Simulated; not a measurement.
**Orbital-resolved density of states of YAu**

```yaml
crystal:
  lattice:
    - [3.55900, 0.00000, 0.00000]
    - [0.00000, 3.55900, 0.00000]
    - [0.00000, 0.00000, 3.55900]
  atoms:
    - { symbol: Y, position: [0.50000, 0.50000, 0.50000] }
    - { symbol: Au, position: [0.00000, 0.00000, 0.00000] }
```

Atom numbers follow the list: Y1, Au2.

The cell comes from COD entry 1510318, which wasn't checked; take it as a given geometry.

No spin–orbit coupling, which matters for the heavy atoms here.

Theory: DFT, LDA, all-electron LAPW, scalar-relativistic.

The runs use a Γ-centred 10×10×10 k mesh, Fermi–Dirac smearing of 0.05 eV, basis error target 1 meV/atom, no spin polarisation.

States per eV for one atom of each kind, in 0.4 eV bins named by their centres, from the Fermi level, projected on a minimal set of Löwdin-orthogonalised atomic shells; orbitals are real harmonics on the Cartesian axes, equal curves share a column, and empty bins are left out, as is all above 3.9 eV, near the top of the computed bands.

Y1 4d:

```
# E all dz2=dx2-y2 dxz=dyz=dxy
-6.7 0.01 0.00 0.00
-6.3 0.02 0.00 0.01
-5.9 0.16 0.00 0.05
-5.5 0.50 0.08 0.11
-5.1 0.57 0.11 0.11
-4.7 0.46 0.06 0.12
-4.3 0.20 0.02 0.05
-3.9 0.13 0.02 0.03
-3.5 0.17 0.01 0.05
-3.1 0.29 0.01 0.09
-2.7 0.13 0.01 0.04
-2.3 0.07 0.02 0.01
-1.9 0.09 0.04 0.01
-1.5 0.30 0.06 0.06
-1.1 0.67 0.09 0.16
-0.7 0.85 0.11 0.21
-0.3 0.72 0.10 0.17
0.1 0.87 0.21 0.15
0.5 2.09 0.76 0.19
0.9 1.09 0.47 0.05
1.3 1.55 0.36 0.27
1.7 1.62 0.42 0.26
2.1 1.45 0.22 0.33
2.5 1.23 0.13 0.32
2.9 0.77 0.08 0.20
3.3 1.06 0.18 0.23
3.7 2.68 0.28 0.71
```

Au2 5d:

```
# E all dz2=dx2-y2 dxz=dyz=dxy
-6.7 0.01 0.00 0.00
-6.3 0.03 0.01 0.00
-5.9 0.37 0.14 0.03
-5.5 2.77 0.73 0.44
-5.1 5.78 1.13 1.17
-4.7 8.21 0.76 2.23
-4.3 3.77 0.75 0.75
-3.9 1.35 0.61 0.05
-3.5 0.48 0.21 0.02
-3.1 0.55 0.26 0.01
-2.7 0.10 0.05 0.00
-2.3 0.03 0.01 0.00
-1.9 0.03 0.01 0.00
-1.5 0.05 0.01 0.01
-1.1 0.09 0.03 0.01
-0.7 0.12 0.04 0.01
-0.3 0.11 0.04 0.01
0.1 0.09 0.04 0.00
0.5 0.17 0.07 0.01
0.9 0.11 0.05 0.00
1.3 0.06 0.01 0.01
1.7 0.08 0.00 0.02
2.1 0.06 0.00 0.02
2.5 0.06 0.00 0.02
2.9 0.05 0.00 0.02
3.3 0.07 0.00 0.02
3.7 0.17 0.00 0.06
```

Y1 5s:

```
# E all
-7.5 0.02
-7.1 0.07
-6.7 0.10
-6.3 0.13
-5.9 0.18
-5.5 0.21
-5.1 0.11
-4.7 0.04
-4.3 0.07
-3.9 0.08
-3.5 0.08
-3.1 0.04
-2.7 0.02
-2.3 0.04
-1.9 0.08
-1.5 0.13
-1.1 0.22
-0.7 0.28
-0.3 0.19
0.1 0.06
0.5 0.02
1.3 0.06
1.7 0.08
2.1 0.11
2.5 0.11
2.9 0.10
3.3 0.12
3.7 0.07
```

Au2 6s:

```
# E all
-7.5 0.01
-7.1 0.06
-6.7 0.10
-6.3 0.15
-5.9 0.33
-5.5 0.50
-5.1 0.13
-4.7 0.10
-4.3 0.22
-3.9 0.17
-3.5 0.27
-3.1 0.38
-2.7 0.09
-2.3 0.03
-1.9 0.02
-1.5 0.03
-1.1 0.04
-0.7 0.04
-0.3 0.04
0.1 0.03
0.5 0.05
0.9 0.03
1.3 0.07
1.7 0.04
2.1 0.06
2.5 0.09
2.9 0.05
3.3 0.04
3.7 0.03
```

Timing: the run behind this (2 atoms in its input) needed 37 s of wall time on one thread of Arm Neoverse V2, with a peak memory of 0.38 GiB. Command: `dft run input.yaml --threads 1 --pin off --max-ram 3072MiB --backend cpu --events-out ev --progress --plain --runs-dir out`. The host was shared with other jobs. The program was a development build.
